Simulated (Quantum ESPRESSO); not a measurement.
Crystal: HgS.

```
CELL_PARAMETERS angstrom
4.14500 0.00000 0.00000
-2.07250 3.58968 0.00000
0.00000 0.00000 9.49600
ATOMIC_POSITIONS crystal
Hg 0.28020 0.28020 0.00000
Hg 0.00000 0.71980 0.33333
Hg 0.71980 0.00000 0.66667
S 0.51110 0.51110 0.50000
S 0.00000 0.48890 0.83333
S 0.48890 0.00000 0.16667
```

Measurements of this composition are mostly on another form, of space group No. 152.

Base run:

| Item | Value |
| --- | --- |
| Program | Quantum ESPRESSO 7.5 |
| Functional | PBE |
| Potentials or basis | SSSP 1.3 efficiency PBE |
| Cutoff | 816 eV |
| Density cutoff | 5987 eV |
| k mesh | 8 × 8 × 3 |
| Occupations | fermi-dirac, width 0.05 eV |
| Spin | no spin polarisation |

Its results: band gap on the k mesh 1.41 eV, indirect (least direct gap 1.45 eV); pressure 4.0 GPa; largest force 0.320 eV/Å.

The run is repeated on the same cell with these changes: functional from PBE to LDA; potentials or basis from SSSP 1.3 efficiency PBE to GBRV 1.5 LDA; cutoff from 816 eV to 612 eV; density cutoff from 5987 eV to 4898 eV; valence electrons from 78 to 54. What comes out?

Band gap on the k mesh 1.30 eV, indirect (least direct gap 1.34 eV); pressure -1.6 GPa; largest force 0.073 eV/Å.

Caveats: spin-orbit coupling is left out, which moves the levels of the heavy elements; an odd mesh through Γ misses points on the zone boundary, where band edges often lie (some runs); some levels on the path didn't converge (some runs).

Wall-clock times with 6 atoms in the input: PBE single point, 3.7 min on 2 MPI ranks of Arm Neoverse N1; LDA band structure, 4.3 min on 2 MPI ranks of Arm Neoverse V2. Each time covers all that its run computed. The hosts were shared, so the times are rough.
